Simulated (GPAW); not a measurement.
FeSi2 (Linzhiite):

```
CELL_PARAMETERS angstrom
2.68400 0.00000 0.00000
0.00000 2.68400 0.00000
0.00000 0.00000 5.12800
ATOMIC_POSITIONS crystal
Fe 0.00000 0.00000 0.00000
Si 0.50000 0.50000 0.73000
Si 0.50000 0.50000 0.27000
```

| Property | Result |
| --- | --- |
| Program | GPAW 26.7.0 |
| Task | relaxation of cell and atoms |
| Functional | PBEsol |
| Dispersion | D3(BJ) |
| Potentials or basis | PAW data sets generated in the run's folder for this functional |
| Cutoff | 600 eV |
| Basis | pw |
| k mesh | 7 × 7 × 4 |
| Occupations | fermi-dirac, width 0.05 eV |
| Spin | collinear spin, ferromagnetic start |
| Starting moments | [3.0, 0.0, 0.0] μB |

At the start: pressure -4.3 GPa; volume 12.31 Å³/atom.

Where does the relaxation end?

Over 5 steps the energy falls by 6.1 meV/atom and the volume is 12.03 Å³/atom (-2.3 %); space group P4/mmm (No. 123, to 0.05 Å); moment 0.11 μB per cell.

Step by step:
```
step  energy change (eV)  largest force (eV/Å)  pressure (GPa)  volume (Å³)
   1              0.0000                0.4017           -4.28        36.94
   2             -0.0082                0.2415           -3.59        36.77
   3             -0.0171                0.1455           -1.04        36.24
   4             -0.0178                0.0811           -0.72        36.19
   5             -0.0182                0.0036            0.00        36.08
```

Final structure:
```yaml
crystal:
  lattice:
    - [2.66619, 0.00000, 0.00000]
    - [0.00000, 2.66619, 0.00000]
    - [0.00000, 0.00000, 5.07594]
  atoms:
    - { symbol: Fe, position: [0.00000, 0.00000, 0.00000] }
    - { symbol: Si, position: [0.50000, 0.50000, 0.72705] }
    - { symbol: Si, position: [0.50000, 0.50000, 0.27295] }
```

Caveat: each step starts from the last one's moments, so a moment once lost doesn't come back; the real-space grid changes only in steps as the cell moves; pairwise dispersion overbinds metals, which lowers pressure and volume.

The PBEsol+D3(BJ) cell relaxation behind this (3 atoms in its input) took 4.3 min of wall time on one thread of Intel Xeon at 2.5 GHz (Skylake/Cascade Lake). The host was shared, so the time is rough.
